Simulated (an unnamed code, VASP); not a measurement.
## HgSe: VASP beside the unnamed code

The input INCAR:

```
PREC = Accurate
ENCUT = 520
EDIFF = 1E-7
ISMEAR = -1
SIGMA = 0.05
LREAL = F
LASPH = T
NELM = 60
ALGO = Normal
ISIF = 2
LWAVE = F
LCHARG = F
GGA = PE
NBANDS = 16
```

Contents of KPOINTS:

```
regular mesh
0
Gamma
  8 8 8
```

POSCAR

```
HgSe
1.0
    0.0000000000      2.9615796394      2.9615796394
    2.9615796394      0.0000000000      2.9615796394
    2.9615796394      2.9615796394      0.0000000000
Hg Se
1 1
Direct
    0.0000000000      0.0000000000      0.0000000000
    0.5000000000      0.5000000000      0.5000000000
```

The input input.yaml:

```yaml
crystal:
  lattice:
    - [0.0, 2.9615796394, 2.9615796394]
    - [2.9615796394, 0.0, 2.9615796394]
    - [2.9615796394, 2.9615796394, 0.0]
  atoms:
    - { symbol: Hg, position: [0.0, 0.0, 0.0] }
    - { symbol: Se, position: [0.5, 0.5, 0.5] }
hamiltonian:
  xc: pbe
  pseudopotentials: { kind: paw }
kpoints:
  mp_grid: { grid: [8, 8, 8] }
scf:
  occupations: { method: fermi_dirac, width: 0.05 }
output:
  forces: true
  stress: true
  eigenvalues: true
```

Change from the starting cell: volume scaled by 1.06.

Alike in both runs: task single point; functional PBE; k mesh 8 × 8 × 8; occupations fermi-dirac, width 0.05 eV; no spin polarisation.

|  | VASP | unnamed code |
| --- | --- | --- |
| version | VASP 6.6.1 | unnamed code |
| potentials or method | VASP PAW PBE potentials, release 64 (Hg, Se) | unnamed-code PAW |
| plane-wave cutoff (eV) | 520 | 420 |
| valence electrons in the cell | 18 | 36 |

|  | VASP | unnamed code | unnamed code less VASP |
| --- | --- | --- | --- |
| gap on the k mesh at the Fermi level (eV) | none | none | - |
| pressure (GPa) | -3.0 | -3.2 | -0.19 |

A gap of «none» marks a metal or a gap that the smearing closes. The two sets of potentials don't hold the same shells in valence.

The runs have no spin-orbit coupling, so splittings on Hg are missing.

Cost of the runs:

|  | VASP | unnamed code |
| --- | --- | --- |
| wall time | not given | 1.3 s |
| run on | 1 core | 2 threads |
| processor | Intel Xeon Platinum 8488C (Sapphire Rapids) | Intel Xeon Platinum 8488C (Sapphire Rapids) |
| launch command | `mpirun -np 1 vasp_std > vasp.out` | `dft run input.yaml --threads 2 --pin off --max-ram 5120MiB --backend cpu --events-out ev --progress --plain --runs-dir out` |

Each time is that of a single run on a host shared with other jobs, which can slow it. A time includes anything else that the run computed. The unnamed code was a development build.
